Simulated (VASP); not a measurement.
Here is a VASP 6.6.1 calculation.

File INCAR:

```
PREC = Accurate ; ENCUT = 520
EDIFF = 1E-6 ; ISMEAR = 0
SIGMA = 0.1 ; LREAL = F
LASPH = T ; NELM = 100
ALGO = Fast ; ISIF = 2
LWAVE = F ; LCHARG = F
GGA = PS ; NBANDS = 16
```

Contents of KPOINTS:

```
regular mesh
0
Gamma
  12 12 12
```

The input POSCAR:

```
SiRu
1.0
    2.9161240700      0.0000000000      0.0000000000
    0.0000000000      2.9161240700      0.0000000000
    0.0000000000      0.0000000000      2.9161240700
Si Ru
1 1
Direct
    0.4763315969      0.4943589506      0.5189875323
    0.0000000000      0.0000000000      0.0000000000
```

Potentials or basis: VASP PAW PBE potentials, release 64 (Si, Ru_pv).

The run is started by

```sh
$ cat potpaw_PBE.64/Si/POTCAR potpaw_PBE.64/Ru_pv/POTCAR > POTCAR
$ mpirun -np 1 vasp_std > vasp.out
```

(1) What does it give for the pressure?

(2) Predict the largest force.

(3) Estimate the band gap on the k mesh.

## Answers

(1) -0.9 GPa.

(2) 0.418 eV/Å.

(3) none (metal or under the smearing width).

Caveat: the PAW data sets were made with another functional, which shifts forces and pressure a little.

Time and hardware: the PBEsol single point behind this (2 atoms in its input) took 81 s on one MPI rank of Intel Xeon 6975P-C (Granite Rapids). The host was shared with other jobs.
